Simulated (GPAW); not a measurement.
# Al2O3 (R3m) in GPAW: one-shot levels on a semilocal density with r2SCAN

Aim: the one-shot levels on a semilocal density of Al2O3 with r2SCAN.

Program: GPAW 26.7.0. These are calculated values, not measurements. Logs are shortened: lines on timing, memory, paths and dates and some standing lists are left out, and cuts for length are marked. The log counts tension as positive stress, the text compression.

### Step 1. The structure

The structure is trigonal, space group R3m (No. 160). The conventional cell has a = 3.002 Å, b = 3.002 Å, c = 17.300 Å, α = 90.00°, β = 90.00°, γ = 120.00°. Around Al (site symmetry 3m) lie 5 O at 1.73 to 1.96 Å. Al (site symmetry 3m) is surrounded by 6 O at 1.96 to 1.98 Å. O (site symmetry 3m) is surrounded by 4 Al at 1.96 Å. O (site symmetry 3m) is surrounded by 4 Al at 1.92 to 1.98 Å. O (site symmetry 3m) is surrounded by 3 Al at 1.73 Å.

Measurements of this composition are mostly on another form, of space group No. 167.

### Step 2. One-shot levels on a semilocal density, r2SCAN

run.py

```python
import numpy as np
import spglib
from ase import Atoms
from ase.dft.bandgap import bandgap
from ase.io import read, write
from ase.units import Ha
from gpaw import GPAW, PW
from gpaw.hybrids.energy import non_self_consistent_energy
from gpaw.new.pw.nschse import non_self_consistent_matrix_elements

atoms = read('Al2O3.cif')
cell, positions, numbers = spglib.find_primitive(
    (atoms.cell[:], atoms.get_scaled_positions(), atoms.numbers), symprec=1e-4)
atoms = Atoms(numbers, cell=cell, scaled_positions=positions, pbc=True)

calc = GPAW(mode=PW(650),
            xc='MGGA_X_R2SCAN+MGGA_C_R2SCAN',
            kpts={'size': (3, 3, 3), 'gamma': True},
            occupations={'name': 'fermi-dirac', 'width': 0.001},
            nbands=24,
            convergence={'density': 1e-06, 'bands': 22},
            symmetry={'point_group': False},
            maxiter=150,
            txt='gpaw.txt')
atoms.calc = calc
energy = atoms.get_potential_energy()
calc.write('gs.gpw')
write('result.traj', atoms)
print(f'Energy: {energy:.6f} eV')
print('Fermi level:', round(calc.get_fermi_level(), 4), 'eV')
print(f'Gap: {bandgap(calc)[0]:.4f} eV, direct: {bandgap(calc, direct=True)[0]:.4f} eV')

calc.write('wfs.gpw', mode='all')
eps = calc.eigenvalues()
free = calc.get_potential_energy(force_consistent=True)
semilocal_x = free + calc.get_xc_difference('MGGA_X_R2SCAN')  # without correlation
exact_x = non_self_consistent_energy(calc, 'EXX').sum()
h_x = non_self_consistent_matrix_elements(GPAW('wfs.gpw').dft, 'MGGA_X_R2SCAN')
h_exx = non_self_consistent_matrix_elements(GPAW('wfs.gpw').dft, 'EXX')
shift = np.einsum('sknn->skn', h_exx - h_x).real * Ha
np.savetxt('shift.dat', shift[..., :22].reshape((-1, 22)), fmt='%.4f')
occupied = eps < calc.get_fermi_level()
for name, a in {'r2SCAN0': 0.25, 'r2SCANh': 0.1, 'r2SCAN50': 0.5}.items():
    levels = (eps + a * shift)[..., :22]
    gap = levels[~occupied[..., :22]].min() - levels[occupied[..., :22]].max()
    print(f'{name}: share {a}, energy {free + a * (exact_x - semilocal_x):.6f} eV, gap {gap:.4f} eV')
```

Al2O3.cif

```cif
data_Al2O3
_cell_length_a 3.00168650
_cell_length_b 3.00168650
_cell_length_c 17.30014134
_cell_angle_alpha 90.00000000
_cell_angle_beta 90.00000000
_cell_angle_gamma 120.00000000
_space_group_name_H-M_alt 'R3m'
_space_group_name_Hall 'R 3 -2"'
_space_group_IT_number 160
loop_
_space_group_symop_operation_xyz
'x,y,z'
'-y,x-y,z'
'-x+y,-x,z'
'-y,-x,z'
'-x+y,y,z'
'x,x-y,z'
'x+2/3,y+1/3,z+1/3'
'-y+2/3,x-y+1/3,z+1/3'
'-x+y+2/3,-x+1/3,z+1/3'
'-y+2/3,-x+1/3,z+1/3'
'-x+y+2/3,y+1/3,z+1/3'
'x+2/3,x-y+1/3,z+1/3'
'x+1/3,y+2/3,z+2/3'
'-y+1/3,x-y+2/3,z+2/3'
'-x+y+1/3,-x+2/3,z+2/3'
'-y+1/3,-x+2/3,z+2/3'
'-x+y+1/3,y+2/3,z+2/3'
'x+1/3,x-y+2/3,z+2/3'
loop_
_atom_site_label
_atom_site_type_symbol
_atom_site_symmetry_multiplicity
_atom_site_Wyckoff_symbol
_atom_site_fract_x
_atom_site_fract_y
_atom_site_fract_z
_atom_site_occupancy
Al1 Al 3 a 0.0000000000 0.0000000000 0.3067396100 1
Al2 Al 3 a 0.6666666667 0.3333333333 0.1403946133 1
O1 O 3 a 0.0000000000 0.0000000000 0.1934948100 1
O2 O 3 a 0.3333333333 0.6666666667 0.0845425367 1
O3 O 3 a 0.6666666667 0.3333333333 0.3051607433 1
```

Potentials or basis: GPAW PAW data sets (gpaw-data 1.2.1), pw.

Started as:

```
$ OMP_NUM_THREADS=1 python run.py
```

gpaw.txt:

```text
__  _  _
 | _ |_)|_||  |
 |__||  | ||/\| - 26.7.0

Input parameters:
  mode=PW(ecut=650.0),
  convergence={'density': 1e-06, 'bands': 22},
  kpts=MonkhorstPack(size=(3, 3, 3), gamma=True),
  maxiter=150,
  nbands=24,
  occupations=Occupations(name='fermi-dirac', width=0.001),
  symmetry=Symmetry(point_group=False),
  xc=XC(name='MGGA_X_R2SCAN+MGGA_C_R2SCAN')

Diagonalizing LCAO Hamiltonian
Converting LCAO to pw mode

       O

       Al

       O

       Al

       O

Atoms  # Å, Bohr magnetons
|   | symbol |         x |         y |         z |    initial magnetic moments |
|---|--------|-----------|-----------|-----------|-----------------------------|
| 0 |     Al | -0.000000 | -0.000000 |  5.306639 | ( 0.0000,  0.0000,  0.0000) |
| 1 |     Al | -0.000000 | -0.000000 | 13.962274 | ( 0.0000,  0.0000,  0.0000) |
| 2 |      O | -0.000000 | -0.000000 |  3.347488 | ( 0.0000,  0.0000,  0.0000) |
| 3 |      O |  0.000000 | -0.000000 |  7.229312 | ( 0.0000,  0.0000,  0.0000) |
| 4 |      O | -0.000000 | -0.000000 | 16.812752 | ( 0.0000,  0.0000,  0.0000) |

Unit cell  # Å
| periodic |         x |         y |        z |  lengths |    angles |
|----------|-----------|-----------|----------|----------|-----------|
|      yes |  1.500843 |  0.866512 | 5.766714 | 6.021492 | 28.866005 |
|      yes | -1.500843 |  0.866512 | 5.766714 | 6.021492 | 28.866005 |
|      yes |  0.000000 | -1.733025 | 5.766714 | 6.021492 | 28.866005 |

Number of symmetries: 1
Symmetry operations  # r_c * U_cc + t_c -> r_c
|   | kind |            matrix            |
|---|------|------------------------------|
| 0 |  E   |  1, 0, 0,  0, 1, 0,  0, 0, 1 |

BZ-sampling:
  Number of BZ points: 27
  Number of IBZ points: 14

  Monkhorst-Pack size: [3, 3, 3]
  Monkhorst-Pack shift: [0, 0, 0]

K-points  # in reciprocal-cell coordinates
|     |                                coordinates |     weight |
|-----|--------------------------------------------|------------|
|   0 | (  0.00000000,   0.00000000,   0.00000000) | 0.03703704 |
|   1 | (  0.00000000,   0.00000000,   0.33333333) | 0.07407407 |
|   2 | (  0.00000000,   0.33333333,  -0.33333333) | 0.07407407 |
|   3 | (  0.00000000,   0.33333333,   0.00000000) | 0.07407407 |
|   4 | (  0.00000000,   0.33333333,   0.33333333) | 0.07407407 |
|   5 | (  0.33333333,  -0.33333333,  -0.33333333) | 0.07407407 |
|   6 | (  0.33333333,  -0.33333333,   0.00000000) | 0.07407407 |
|   7 | (  0.33333333,  -0.33333333,   0.33333333) | 0.07407407 |
|   8 | (  0.33333333,   0.00000000,  -0.33333333) | 0.07407407 |
|   9 | (  0.33333333,   0.00000000,   0.00000000) | 0.07407407 |
| ... |                                            |            |
|  13 | (  0.33333333,   0.33333333,   0.33333333) | 0.07407407 |

Plane wave coefficients: 1709
Cutoff: 650.0 eV

Spin-components: 1 (collinear spins)
Bands:           24
Projectors:      25
Spin-degeneracy: 2
Datatype:        complex128

Parallelization:
  kpt:    1
  domain: 1
  band:   1

Density:
  Valence electrons: 24.0
  Components: 1
  Grid points: [36 36 36]
  Charge: 0.0  # |e|

Potential:
  Grid points: [36 36 36]

species:
  Al:
    name:    Aluminium
    Z:       13.0
    valence: 3
    core:    10
    charge:  0.0  # [|e|]
    compensation charges:
      type: gauss
      rc: 0.34  # [Å]
      lmax: 2
    cutoffs:
      filter: 1.91  # [Å]
      core: 2.36  # [Å]
    projectors
    | kind |    occ | energy [eV] | rcut [Å] |
    |------|--------|-------------|----------|
    |   3s |  2.000 |      -7.753 |    1.085 |
    |   3p |  1.000 |      -2.712 |    1.085 |
    |    s |        |      19.459 |    1.085 |
    |    p |        |      24.499 |    1.085 |
    |    d |        |       0.000 |    1.085 |

    Using partial waves for Al as LCAO basis

  O:
    name:    Oxygen
    Z:       8.0
    valence: 6
    core:    2
    charge:  0.0  # [|e|]
    compensation charges:
      type: gauss
      rc: 0.21  # [Å]
      lmax: 2
    cutoffs:
      filter: 1.17  # [Å]
      core: 0.83  # [Å]
    projectors
    | kind |    occ | energy [eV] | rcut [Å] |
    |------|--------|-------------|----------|
    |   2s |  2.000 |     -23.961 |    0.688 |
    |   2p |  4.000 |      -9.029 |    0.598 |
    |    s |        |       3.251 |    0.688 |
    |    p |        |      18.182 |    0.598 |
    |    d |        |       0.000 |    0.619 |

    Using partial waves for O as LCAO basis

Reference energy: -19329.403433  # eV

eigensolver:
  PPCG
  Converge bands: 22
  niter=2

density mixing:
  MSR1-Mixer
  Pratt-step length: 0.05
  Maximum mixing coefficient: 0.75
  Old densities: 10
  SVD Regularization: 0.005
  Good broyden scale: 1.0
  Trust region scale: 1.0
  Backstep threshold: 4.0
  History deletion threshold: 6.0
  Fourier metric: weight=20.0, sigma=0.015

occupation numbers:
  Fermi-Dirac:
    width: 0.0010  # eV

poisson solver:
  ecut: 5200.0  # eV

xc functional:
  name: MGGA_X_R2SCAN+MGGA_C_R2SCAN with 2 nearest neighbor stencil

convergence criteria:
- Maximum integral of absolute [dens]ity change: 1e-06 electrons / valence electron
- Maximum [total energy] change in last 3 cyles: 0.0005 eV / valence electron
- Maximum integral of absolute [eigenst]ate change: 4e-08 eV^2 / valence electron
maximum number of iterations: 150

SCF iterations
|iter     | |      energy | eigst |  dens |
|---------|-|-------------|-------|-------|
|iter:   1| |  -60.560220 | +2.06 |       |
|iter:   2| |  -49.987206 | +0.36 | -0.70 |
|iter:   3| |  -47.440787 | -0.21 | -0.74 |
|iter:   4| |  -47.529038 | -1.59 | -1.29 |
|iter:   5| |  -47.558950 | -2.41 | -1.59 |
|iter:   6| |  -47.558700 | -3.54 | -2.71 |
|iter:   7| |  -47.558706c| -4.59 | -3.10 |
|iter:   8| |  -47.558726c| -5.60 | -3.39 |
|iter:   9| |  -47.558726c| -6.68 | -4.48 |
|iter:  10| |  -47.558726c| -7.29 | -4.87 |
|iter:  11| |  -47.558726c| -7.92c| -5.29 |
|iter:  12| |  -47.558726c| -8.72c| -6.23c|

Converged in 12 steps
Energy contributions relative to reference atoms: (reference = -19329.403433)

Energy contributions:
  Kinetic:          37.573291
  Coulomb:         -31.701602
  Zero:              0.376860
  External:          0.000000
  Xc:              -53.807275
  Entropy:          -0.000000
  Spinorbit:         0.000000
  ----------------------------
  Free energy:     -47.558726
  Extrapolated:    -47.558726

dipole moment: (0.000000, -0.000011, 40.082624)  # |e|*Ang

Fermi level: 6.324
Eigenvalues  # (at kpt = [0.000, 0.000, 0.000])
| band index |      eig [eV] | occ [0-2] |
|------------|---------------|-----------|
|          0 |       -14.769 |     2.000 |
|        ... |               |           |
|          4 |         1.526 |     2.000 |
|          5 |         2.050 |     2.000 |
|          6 |         2.052 |     2.000 |
|          7 |         4.116 |     2.000 |
|          8 |         4.116 |     2.000 |
|          9 |         5.050 |     2.000 |
[... 8 lines left out ...]
|         18 |        21.219 |     0.000 |
|         19 |        21.220 |     0.000 |
|        ... |               |           |
|         23 |        26.546 |     0.000 |

Gap: 5.125 eV
Transition (v -> c):
  (s=0, k=0, n=11, [0.00, 0.00, 0.00]) -> (s=0, k=0, n=12, [0.00, 0.00, 0.00])
No difference between direct/indirect transitions
# Writing to gs.gpw (mode='')

# Writing to wfs.gpw (mode='all')
```

Wall time 4.3 min (1 thread of Intel Xeon 6975P-C (Granite Rapids), shared host); peak memory 0.52 GiB.

What came out:

| Property | Result |
| --- | --- |
| Free energy | -47.5587 eV |
| Band gap on the k mesh | 5.12 eV, direct |

Levels at points of the mesh, in eV from the valence-band top:
| k point | band 9 | band 10 | band 11 | band 12 | band 13 | band 14 | band 15 | band 16 |
| --- | --- | --- | --- | --- | --- | --- | --- | --- |
| (0.00, 0.00, 0.00) | -1.96 | -1.02 | -1.02 | 0.00 | 5.12 | 8.62 | 8.80 | 13.63 |

Band gaps from one-shot exact exchange on these states (eV): r2scan0 7.34, r2scanh 6.01, r2scan50 9.55

Caveat: the k mesh is coarse (spacing up to 0.81 Å⁻¹), so the values aren't converged; energy and the plain gap are those of the semilocal run; the hybrids' values are one shot on its orbitals and mesh; the program warned that so skewed a cell can give wrong results. r2SCAN opens gaps a little over a GGA but as a rule still falls short of measured ones.
